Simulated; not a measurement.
The cell is the one relaxed in the Materials Project (mp-1066781), not relaxed further here; entries there can be hypothetical.

Input and log of a run on BrCl: DFT, r2SCAN, all-electron LAPW, scalar-relativistic.

Command: `dft run input.yaml --threads 1 --pin off --max-ram 4096MiB --backend cpu --events-out ev --progress --plain --runs-dir out` The run took 99 s on 1 thread of Intel(R) Xeon(R) 6975P-C (Granite Rapids), with other jobs on the host.

```yaml
crystal:
  lattice:
    - [4.025536, -2.515069, 0.0]
    - [4.025536, 2.515069, 0.0]
    - [0.0, 0.0, 7.821123]
  atoms:
    - { symbol: Br, position: [0.006143, 0.993857, 0.626524] }
    - { symbol: Br, position: [0.993857, 0.006143, 0.126524] }
    - { symbol: Cl, position: [0.717494, 0.282506, 0.373476] }
    - { symbol: Cl, position: [0.282506, 0.717494, 0.873476] }
kpoints:
  mp_grid: { grid: [7, 7, 4] }
  band_path:
    path:
      - [0.0, 0.0, 0.0]
      - [0.5, 0.5, 0.0]
      - [0.6524129056, 0.3475870944, 0.0]
      - [0.3475870944, -0.3475870944, 0.0]
      - [0.0, 0.0, 0.0]
      - [0.0, 0.0, -0.5]
      - [0.3475870944, -0.3475870944, -0.5]
      - [0.6524129056, 0.3475870944, -0.5]
      - [0.5, 0.5, -0.5]
    npoints: 14
scf:
  occupations: { method: fermi_dirac, width: 0.02 }
hamiltonian:
  xc: r2scan
  pseudopotentials: { kind: all_electron, lapw: { basis_error: 0.001 } }
output:
  forces: true
  stress: true
  eigenvalues: true
  populations: true
  dos: { projected: true, de: 0.2, e_range: [-14, 8] }
```

Output:

```
Br: projections on atomic orbitals take those of the free atom 1s2 2s2 2p6 3s2 3p6 3d10 4s2 4p5, of charge +0.00 (hamiltonian.pseudopotentials.projection_atoms)
Cl: projections on atomic orbitals take those of the free atom 1s2 2s2 2p6 3s2 3p5, of charge +0.00 (hamiltonian.pseudopotentials.projection_atoms)
LAPW: plane waves up to 8.224 Å⁻¹, error target 1.0e-3 eV per atom; small_component_spin mean_spin; Cl in spheres of 1.110 Å, 15 of its electrons in bands, Dirac shells []; Br in spheres of 1.270 Å, 25 of its electrons in bands, Dirac shells []
Engine: dft
Pseudopotentials: kind: all_electron
Pseudopotential: Br, LAPW, valence charge 25, Koelling and Harmon's equation, gaussian nucleus
Pseudopotential: Cl, LAPW, valence charge 15, Koelling and Harmon's equation, gaussian nucleus
Functional definition: r2SCAN
  parameter k0 = 0.174
  parameter k1 = 0.065
  parameter a1 = 4.9479
  exchange = r2scan_x(k0 = k0, k1 = k1, a1 = a1)
  correlation = r2scan_c
Crystal: 4 atoms, lattice volume = 158.370 Å³
Basis set: ecut = 257.65722750490056 eV, 1481 PW (Γ), exchange–correlation at level 3
Bands: 48, of which v1, the nominal top of the filled ones, is band 40 counted from 1 (39 counted from 0)
Symmetry: 4 space group operations
Space group: Cmc21 (ITA 36), of the structure as read, at distance tolerance 5.4e-5 Å
k-points: 48 of 196 (time reversal used)
Non-local potential: Br, projectors of the file, none
Non-local potential: Cl, projectors of the file, none
Initial density: superposition of atomic densities (chi_scale 0.1, normalization cell, long waves kept (reshape's long-wave potential 0.01 eV rms))
Initial wavefunctions: plane waves of lowest kinetic energy (no species holds an atomic orbital)
Functional: x = r2scan, c = r2scan; τ floored in thin density (d = 2e-4 eV/Å³)
iter 1 solved again at ethr=7.11e-4 eV; its pass at ethr=1.00e-1 eV (dr2=5.68e-1 eV) is discarded
SCF iter   1: F=—  HF=-167000.126288 eV  |F-HF|=—  |Δ(HF+E_count)|=         —  Δρ=2.01e-2  dr2=5.65e-1  dr2_τ=3.23e-2  ethr=7.11e-4  ⟨swp⟩=2.1  Hψ=15384  notcnv=0
preconditioner: auto → Resta (q_TF=auto, 2.435 Å⁻¹)  ε∞=2.4  [insulator: Δε(μ)=2.432 eV  Ē_g=13.320 eV  σ=0.020 eV  W_gap=1.00  n_scr=36 (ndim 8)  ℏωp=15.6 eV  f_vac=0.443  D(μ)=0.00/eV (n_scr^D=0)  ε∞_Penn≈2.4]
SCF iter   2: F=—  HF=-166999.881453 eV  |F-HF|=—  |Δ(HF+E_count)|=   2.45e-1  Δρ=9.83e-3  dr2=1.34e-1  dr2_τ=9.51e-3  ethr=7.07e-4  ⟨swp⟩=2.6  Hψ=7137  notcnv=0
iter 3 solved again at ethr=1.20e-5 eV; its pass at ethr=1.68e-4 eV (dr2=9.62e-3 eV) is discarded
SCF iter   3: F=—  HF=-166999.840694 eV  |F-HF|=—  |Δ(HF+E_count)|=   4.08e-2  Δρ=2.30e-3  dr2=9.61e-3  dr2_τ=9.69e-3  ethr=1.20e-5  ⟨swp⟩=2.0  Hψ=12430  notcnv=0
SCF iter   4: F=—  HF=-166999.849178 eV  |F-HF|=—  |Δ(HF+E_count)|=         —  Δρ=7.77e-4  dr2=1.18e-3  dr2_τ=6.72e-4  ethr=1.20e-5  ⟨swp⟩=2.0  Hψ=7105  notcnv=0
the basis was enlarged: its passes take 1.3 MiB over the memory plan, 1 of 1 planned eigensolver slots
SCF iter   5: F=—  HF=-166999.850516 eV  |F-HF|=—  |Δ(HF+E_count)|=   1.34e-3  Δρ=2.42e-4  dr2=1.27e-4  dr2_τ=9.05e-4  ethr=1.48e-6  ⟨swp⟩=3.0  Hψ=7537  notcnv=0
SCF iter   6: F=—  HF=-166999.850560 eV  |F-HF|=—  |Δ(HF+E_count)|=   4.33e-5  Δρ=5.52e-5  dr2=7.94e-6  dr2_τ=4.16e-5  ethr=1.59e-7  ⟨swp⟩=3.0  Hψ=7345  notcnv=0
SCF iter   7: F=—  HF=-166999.850549 eV  |F-HF|=—  |Δ(HF+E_count)|=   1.02e-5  Δρ=3.32e-5  dr2=2.70e-6  dr2_τ=2.15e-5  ethr=9.93e-9  ⟨swp⟩=3.0  Hψ=7097  notcnv=0
SCF iter   8: F=—  HF=-166999.850554 eV  |F-HF|=—  |Δ(HF+E_count)|=   4.55e-6  Δρ=5.73e-6  dr2=8.38e-8  dr2_τ=6.29e-8  ethr=3.37e-9  ⟨swp⟩=3.0  Hψ=7338  notcnv=0
SCF iter   9: F=-166999.850554 eV  HF=-166999.850554 eV  |F-HF|=2.52e-8  |Δ(HF+E_count)|=   4.10e-9  Δρ=2.19e-6  dr2=1.45e-8  dr2_τ=1.49e-8  ethr=1.05e-10  ⟨swp⟩=3.0  Hψ=7180  notcnv=0
SCF 1 converged in 9 iterations: F = -166999.850554 eV  dr2 = 1.45e-8
NSCF: frozen V_eff on 113 k-points
SCF converged after 9 iterations
Free energy (F): -166999.850554 eV
Harris-Foulkes:  -166999.850554 eV  (|F-HF|=2.52e-8)
Internal energy: -166999.850554 eV  (E = F + TS)
E sigma→0 (E₀):  -166999.850554 eV
Fermi energy:    1.096715 eV
--- Per-component energies (eV) ---
  E_band       = -7643.915949
  E_kinetic    = 170685.613952
  E_xc         = -6588.444921
  E_electrostatic = -331097.019585  (all electrons and nuclei)
  E_smearing   = -0.000000  (= −TS)
  E_closure    = 0.000000  (closes the sum)
  Σ components = -166999.850554   (vs F -166999.850554, Δ=0.00e0)
  Basis errors (estimates in eV, not in F): energy 7.9e-4 per atom: plane waves 7.4e-4 (4.4e-4 summed), levels above the bands 1.3e-201, relativity 5.0e-8, radial functions 4.4e-5, core shells 6.3e-11; eigenvalues (radial functions only) 7.6e-6; not estimated: angular momenta, meshes, grids; target (lapw.basis_error) 1.0e-3; muffin-tin radii Cl 1.110 Å, Br 1.270 Å
--- Forces (eV/Å), atoms counted from 1 ---
  atom   1  Br     0.00000000     0.00095077     0.01850797
  atom   2  Br     0.00000000    -0.00095077     0.01850797
  atom   3  Cl     0.00000000    -0.09335302    -0.01851179
  atom   4  Cl     0.00000000     0.09335302    -0.01851179
  max |Σ_I F_I| component: 7.64e-6 eV/Å
--- Stress (GPa, compression-positive) ---
       -0.458716       0.000000       0.000000
        0.000000      -0.599291       0.000000
        0.000000       0.000000      -1.059135
  P = ⅓ Tr σ = -0.7057 GPa (-7.057 kbar)
--- Band table (eV; the first three rows and the last of 48) ---
  k-point 0: bands = ["-250.8316", "-250.8316", "-237.4677", "-237.4677", "-187.6919", "-187.6919", "-187.6102", "-187.6102", "-187.4701", "-187.4701", "-171.2329", "-171.2329", "-170.7104", "-170.7104", "-170.6838", "-170.6838", "-61.5574", "-61.5573", "-61.4373", "-61.4372", "-61.4174", "-61.4174", "-61.0361", "-61.0360", "-61.0359", "-61.0359", "-16.4782", "-15.3422", "-14.5069", "-12.6179", "-5.6832", "-4.2208", "-2.6408", "-2.1363", "-1.9927", "-1.8892", "-1.4934", "-0.9788", "-0.8906", "-0.0613", "2.1838", "3.1613", "6.1538", "7.6179", "9.0226", "9.0995", "10.1592", "10.2948"]
  k-point 1: bands = ["-250.8316", "-250.8316", "-237.4677", "-237.4677", "-187.6919", "-187.6919", "-187.6102", "-187.6102", "-187.4701", "-187.4701", "-171.2329", "-171.2329", "-170.7104", "-170.7104", "-170.6838", "-170.6838", "-61.5574", "-61.5573", "-61.4373", "-61.4372", "-61.4174", "-61.4174", "-61.0361", "-61.0360", "-61.0359", "-61.0359", "-16.3812", "-15.6720", "-14.0813", "-12.8428", "-5.4596", "-4.4196", "-2.5665", "-2.2352", "-2.1996", "-2.0684", "-1.1206", "-0.8505", "-0.7755", "-0.1602", "2.1594", "2.8715", "6.3996", "7.4962", "9.3088", "9.3606", "10.0484", "10.2421"]
  k-point 2: bands = ["-250.8316", "-250.8316", "-237.4677", "-237.4677", "-187.6919", "-187.6919", "-187.6102", "-187.6102", "-187.4701", "-187.4701", "-171.2329", "-171.2329", "-170.7104", "-170.7104", "-170.6838", "-170.6838", "-61.5574", "-61.5574", "-61.4373", "-61.4373", "-61.4174", "-61.4174", "-61.0361", "-61.0361", "-61.0359", "-61.0359", "-16.0992", "-16.0992", "-13.4051", "-13.4051", "-4.9317", "-4.9317", "-2.3572", "-2.3572", "-2.3035", "-2.3035", "-0.8400", "-0.8400", "-0.4284", "-0.4284", "2.3630", "2.3630", "6.9725", "6.9725", "9.8063", "9.8063", "10.0478", "10.0478"]
  k-point 47: bands = ["-250.8316", "-250.8316", "-237.4677", "-237.4677", "-187.6919", "-187.6919", "-187.6102", "-187.6102", "-187.4701", "-187.4701", "-171.2329", "-171.2329", "-170.7104", "-170.7104", "-170.6838", "-170.6838", "-61.5574", "-61.5574", "-61.4373", "-61.4373", "-61.4174", "-61.4174", "-61.0361", "-61.0361", "-61.0359", "-61.0359", "-16.0564", "-16.0564", "-13.4088", "-13.4088", "-4.9620", "-4.9620", "-2.8671", "-2.8671", "-2.4753", "-2.4753", "-0.7451", "-0.7451", "-0.5152", "-0.5152", "2.4281", "2.4281", "9.3676", "9.3676", "9.7084", "9.7084", "10.2282", "10.2282"]
--- Löwdin populations: 4 sites ---
  site symbol       q [e]
     0     Br     34.8849
     1     Br     34.8849
     2     Cl     17.0496
     3     Cl     17.0496
  spilling = 0.001260 (of n_electrons = 104.000000)
```
